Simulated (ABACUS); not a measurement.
# TiTe (P6_3/mmc) in ABACUS: equation of state, part 2 of 2

ABACUS 3.10.1. Earlier steps stand in the parts before.

## (7) Equation of state, PBE, 21.28 Å³/atom (volume scaled by 1.04)

The input, INPUT:

```
INPUT_PARAMETERS
suffix              TiTe
calculation         scf
basis_type          pw
pseudo_dir          ./
symmetry            1
dft_functional      pbe
ecutwfc             84
pseudo_rcut         10
nspin               1
nbands              34
ks_solver           dav
smearing_method     fd
smearing_sigma      0.00367493
scf_thr             1e-08
scf_nmax            100
mixing_type         broyden
mixing_beta         0.7
cal_force           1
cal_stress          1
kpar                4
```

The input, STRU:

```
ATOMIC_SPECIES
Te 127.6000 Te.upf
Ti 47.8670 Ti.upf

LATTICE_CONSTANT
1.8897261246

LATTICE_VECTORS
3.8925584295 0.0000000000 0.0000000000
-1.9462792147 3.3710544856 0.0000000000
0.0000000000 0.0000000000 6.4872596627

ATOMIC_POSITIONS
Direct

Te
0.0
2
0.6666666667 0.3333333333 0.7500000000 1 1 1
0.3333333333 0.6666666667 0.2500000000 1 1 1

Ti
0.0
2
0.0000000000 0.0000000000 0.5000000000 1 1 1
0.0000000000 0.0000000000 0.0000000000 1 1 1
```

The input, KPT:

```
K_POINTS
0
Gamma
8 8 4 0 0 0
```

Potentials or basis: PseudoDojo NC SR 0.4.1 PBE standard, plane waves.

Started as:

```sh
OMP_NUM_THREADS=1 mpirun -np 4 abacus > log
```

running log:

```text
ABACUS v3.10.1

               Atomic-orbital Based Ab-initio Computation at UStc

 ------------------------------------------------------------------------------------

 READING GENERAL INFORMATION
                           global_out_dir = OUT.TiTe/
                           global_in_card = INPUT
                               pseudo_dir = ./
[... 8 lines left out ...]

 READING ATOM TYPE 1
                               atom label = Te
                      L=0, number of zeta = 1
                      L=1, number of zeta = 1
                      L=2, number of zeta = 1
             number of atom for this type = 2

 READING ATOM TYPE 2
                               atom label = Ti
                      L=0, number of zeta = 1
                      L=1, number of zeta = 1
                      L=2, number of zeta = 1
             number of atom for this type = 2

                        TOTAL ATOM NUMBER = 4
DIRECT COORDINATES
    atom                   x                   y                   z     mag                  vx                  vy                  vz
taud_Te1            0.6666666667        0.3333333333        0.7500000000  0.0000        0.0000000000        0.0000000000        0.0000000000
taud_Te2            0.3333333333        0.6666666667        0.2500000000  0.0000        0.0000000000        0.0000000000        0.0000000000
taud_Ti1            0.0000000000        0.0000000000        0.5000000000  0.0000        0.0000000000        0.0000000000        0.0000000000
taud_Ti2            0.0000000000        0.0000000000        0.0000000000  0.0000        0.0000000000        0.0000000000        0.0000000000

                          Volume (Bohr^3) = 574.459
                             Volume (A^3) = 85.1259

 Lattice vectors: (Cartesian coordinate: in unit of a_0)
             +3.89256                  +0                  +0
             -1.94628            +3.37105                  +0
                   +0                  +0            +6.48726
 Reciprocal vectors: (Cartesian coordinate: in unit of 2 pi/a_0)
              +0.2569           +0.148322                  -0
                   -0           +0.296643                  -0
                   +0                  -0           +0.154148
 The esolver type has been set to : ksdft_pw

                PAO radial cut off (Bohr) = 10

 Read in pseudopotential file is Te.upf
                     pseudopotential type = NC
          exchange-correlation functional = PBE
                 nonlocal core correction = 1
                        valence electrons = 16
                                     lmax = 2
                           number of zeta = 3
                     number of projectors = 6
                           L of projector = 0
[... 5 lines left out ...]
                PAO radial cut off (Bohr) = 10

 Read in pseudopotential file is Ti.upf
                     pseudopotential type = NC
          exchange-correlation functional = PBE
                 nonlocal core correction = 1
                        valence electrons = 12
                                     lmax = 2
                           number of zeta = 4
                     number of projectors = 6
                           L of projector = 0
                           L of projector = 0
                           L of projector = 1
                           L of projector = 1
                           L of projector = 2
                           L of projector = 2
     initial pseudo atomic orbital number = 38

 SETUP THE ELECTRONS NUMBER
            electron number of element Te = 16
      total electron number of element Te = 32
            electron number of element Ti = 12
      total electron number of element Ti = 24
            AUTOSET number of electrons:  = 56
                           occupied bands = 28
                                   NBANDS = 34
                                   NLOCAL = 36

%%%%%%%%%%%%%%%%%%%%%%%%%%%%%%%%%%%%%%%%%%%%%%%%%%%%%%%%%%%%%%%%%%%%%%%%%%%%%%%%%%%%%%%%%%%%%%%%%%%%%%%%%%
 Warning: the number of valence electrons in pseudopotential > 6 for Te: [Kr] 4d10 5s2 5p4
 Warning: the number of valence electrons in pseudopotential > 4 for Ti: [Ar] 3d2 4s2
[... 136 lines left out ...]

[... K-POINTS DIRECT COORDINATES: 8 rows ...]

 SETUP PLANE WAVES FOR WAVE FUNCTIONS
     energy cutoff for wavefunc (unit:Ry) = 84
              fft grid for wave functions = [ 45, 45, 72 ]
                    number of plane waves = 9777
                         number of sticks = 379

 PARALLEL PW FOR WAVE FUNCTIONS
     PROC   COLUMNS(POT)             PW
        1            379           9777
 --------------- sum -------------------
        1            379           9777

 SETUP NONLOCAL PSEUDOPOTENTIALS IN PLANE WAVE BASIS
 Te non-local projectors:
 projector 1 L=0
 projector 2 L=0
 projector 3 L=1
 projector 4 L=1
 projector 5 L=2
 projector 6 L=2
 Ti non-local projectors:
 projector 1 L=0
 projector 2 L=0
 projector 3 L=1
 projector 4 L=1
 projector 5 L=2
 projector 6 L=2
      TOTAL NUMBER OF NONLOCAL PROJECTORS = 72

 Init Non-Local PseudoPotential table :
 Init Non-Local-Pseudopotential done.

                                     npwx = 7499

 Make real space PAO into reciprocal space.
       max mesh points in Pseudopotential = 1001
     dq(describe PAO in reciprocal space) = 0.01
                                    max q = 1104

 number of pseudo atomic orbitals for Te is 3
WARNING: norm of atomic wavefunction # 3 of atomic type Te is 0.999974, renormalized

 number of pseudo atomic orbitals for Ti is 4
WARNING: norm of atomic wavefunction # 3 of atomic type Ti is 0.999984, renormalized
WARNING: norm of atomic wavefunction # 4 of atomic type Ti is 0.999619, renormalized

 -------------------------------------------
 SELF-CONSISTENT
 -------------------------------------------
                                 init_chg = atomic

 PW ALGORITHM --------------- ION=   1  ELEC=   1--------------------------------

 Notice: Threshold on eigenvalues was too large.
 hsover_error=0.56 > DRHO=0.0502309
 Origin diag ethr = 0.01
 New diag ethr = 8.96981e-05

 Density error is 0.0537817445595
                          Error Threshold = 8.96981138302e-05
----------------------------------------------------------
     Energy           Rydberg                 eV
----------------------------------------------------------
 E_KohnSham     -657.0044702659      -8939.0044070879
 E_Harris       -657.6312805708      -8947.5325987994
 E_Fermi        1.0371361449         14.1109611723
----------------------------------------------------------
[... 63 lines left out ...]
 Density error is 8.07656601618e-09
                          Error Threshold = 6.61135754922e-10
----------------------------------------------------------
     Energy           Rydberg                 eV
----------------------------------------------------------
 E_KohnSham     -657.0171759776      -8939.1772771638
 E_KS(sigma->0) -657.0158037975      -8939.1586076959
 E_Harris       -657.0173412930      -8939.1795263951
 E_band         -51.1717855132       -696.2278598140
 E_one_elec     -237.6060072027      -3232.7955769863
 E_Hartree      143.1131433178       1947.1542078125
 E_xc           -133.8641892687      -1821.3157322041
 E_Ewald        -428.6573784638      -5832.1828368502
 E_entropy(-TS) -0.0027443602        -0.0373389358
 E_descf        0.0000000000         0.0000000000
 E_exx          0.0000000000         0.0000000000
 E_Fermi        1.0472258696         14.2482389194
----------------------------------------------------------

 charge density convergence is achieved
 final etot is -8939.1772772 eV
 EFERMI = 14.248238919 eV

 STATE ENERGY(eV) AND OCCUPATIONS    NSPIN == 1
 1/8 kpoint (Cartesian) = 0.0000 0.0000 0.0000 (7499 pws)
       1       -43.1532     0.00781250
       2       -43.1415     0.00781250
       3       -23.5561     0.00781250
       4       -23.5561     0.00781250
       5       -23.5554     0.00781250
       6       -23.5554     0.00781250
[... 206 lines left out ...]
      33        16.1221    2.48184e-18
      34        16.3280    4.03796e-20

[... levels at 2 further k points ...]

------------------------------------------------------------------------------------------
 TOTAL-FORCE (eV/Angstrom)
------------------------------------------------------------------------------------------
                       Te1         0.0000000000         0.0000000000         0.0000000000
                       Te2         0.0000000000         0.0000000000         0.0000000000
                       Ti1         0.0000000000         0.0000000000         0.0000000000
                       Ti2         0.0000000000         0.0000000000         0.0000000000
------------------------------------------------------------------------------------------

----------------------------------------------------------------
 TOTAL-STRESS (KBAR)
----------------------------------------------------------------
        23.2180926903        -0.0000000003         0.0000000000
        -0.0000000003        23.2180926912         0.0000000000
         0.0000000000         0.0000000000        67.9971889818
----------------------------------------------------------------
 TOTAL-PRESSURE: 38.144458 KBAR

 --------------------------------------------
 !FINAL_ETOT_IS -8939.1772771638206905 eV
 --------------------------------------------
```

What came out:

```
Free energy            : -8939.1773 eV
Pressure               : 3.8 GPa
Band gap on the k mesh : none (metal or under the smearing width)
```

Caveat: there are fewer bands than atomic start orbitals, so a level may be missed at k points of high symmetry.

## (8) Equation of state, PBE, 21.69 Å³/atom (volume scaled by 1.06)

INPUT is that of step 7.

Changes to STRU since step 7:

```diff
@@ -8,5 +8,5 @@
 LATTICE_VECTORS
-3.8925584295 0.0000000000 0.0000000000
--1.9462792147 3.3710544856 0.0000000000
-0.0000000000 0.0000000000 6.4872596627
+3.9173524637 0.0000000000 0.0000000000
+-1.9586762319 3.3925267491 0.0000000000
+0.0000000000 0.0000000000 6.5285809020
```

KPT is that of step 7.

Started as:

```sh
OMP_NUM_THREADS=1 mpirun -np 4 abacus > log
```

It converged, with:

| Property | Result |
| --- | --- |
| Free energy | -8939.2068 eV |
| Pressure | 2.0 GPa |
| Band gap on the k mesh | none (metal or under the smearing width) |

Caveat: there are fewer bands than atomic start orbitals, so a level may be missed at k points of high symmetry.

## (9) Equation of state, PBE

Potentials or basis: PseudoDojo NC SR 0.4.1 PBE standard, plane waves.

No new run: the results of the series are fitted here.

Results:

| Property | Result |
| --- | --- |
| Equilibrium volume | 22.18 Å³/atom (rough: see the caveat) |
| Bulk modulus at fixed shape and positions | 85 GPa (rough) |

Energy against volume, from the lowest point:
| volume (Å³/atom) | energy (meV/atom) |
| --- | --- |
| 19.235 | 130.90 |
| 19.644 | 92.56 |
| 20.054 | 61.73 |
| 20.463 | 37.69 |
| 20.872 | 19.78 |
| 21.281 | 7.39 |
| 21.691 | 0.00 |

Caveat: the minimum lies near or beyond the end of the volumes run; the cell was scaled at fixed shape and fractional positions, which overstates the stiffness of a crystal with free parameters, most of all of layers and chains. Spin-orbit coupling is left out, which matters for the levels of Te.
